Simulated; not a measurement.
A (010) slab of CaBr2 (Pnnm (No. 58)), 12 planes, outer planes Br (top) and Br (bottom), with 12 atoms (Ca4Br8) in a surface cell of A = 29.436 Å², as cut from the bulk:

```
CELL_PARAMETERS angstrom
4.38714 0.00000 0.00000
0.00000 6.70951 0.00000
0.00000 0.00000 27.83819
ATOMIC_POSITIONS crystal
Br 0.00000 0.72440 0.26941
Ca 0.50000 0.50000 0.31224
Br 0.00000 0.27560 0.35506
Br 0.50000 0.77560 0.39459
Ca 0.00000 0.00000 0.43741
Br 0.50000 0.22440 0.48024
Br 0.00000 0.72440 0.51976
Ca 0.50000 0.50000 0.56259
Br 0.00000 0.27560 0.60541
Br 0.50000 0.77560 0.64494
Ca 0.00000 0.00000 0.68776
Br 0.50000 0.22440 0.73059
```

All numbers below come from DFT PBE, scalar-relativistic, plane waves, PAW. Cutoff 420 eV; k points 6×4×1 on the computed 12-atom cell (Γ-centred); Gaussian smearing, width 0.05 eV; no spin polarisation. The cell repeats along c with a dipole correction in the vacuum.

Against the same 12 atoms in the bulk, the slab as cut lies 0.876 eV higher and the relaxed slab 0.646 eV higher.

**Question.** Work out the surface energy before and after relaxation.

**Answer.** The slab has two faces, so γ = (E_slab − N·E_bulk)/(2A), the mean of both. As cut: 0.876/(2 × 29.436) = 0.0149 eV/Å², and 1 eV/Å² = 16.02 J/m², so γ = 0.24 J/m². Relaxed: 0.646/(2 × 29.436) = 0.0110 eV/Å² = 0.18 J/m². Relaxation recovers 26 % of the cost of cutting.

**Question.** What is the ideal work of this cut, per area?

**Answer.** Griffith's ideal work is 2γ: 0.48 J/m² if the new faces stay rigid, 0.35 J/m² if they relax. Other cuts parallel to this plane can cost less. One thickness was run, 12 planes, so γ can still shift with it.

Wall time of the runs, where recorded: PBE cell relaxation (6 atoms), 32 s on 2 threads of Arm Neoverse V2; PBE single point (12 atoms), 44 s on one thread of Intel Xeon Platinum 8488C (Sapphire Rapids); PBE relaxation (12 atoms), 2.6 min on one thread of Intel Xeon Platinum 8488C (Sapphire Rapids). The times give a sense of scale, and aren't a controlled comparison. The hosts were shared, so the times are rough. The program was a development build.
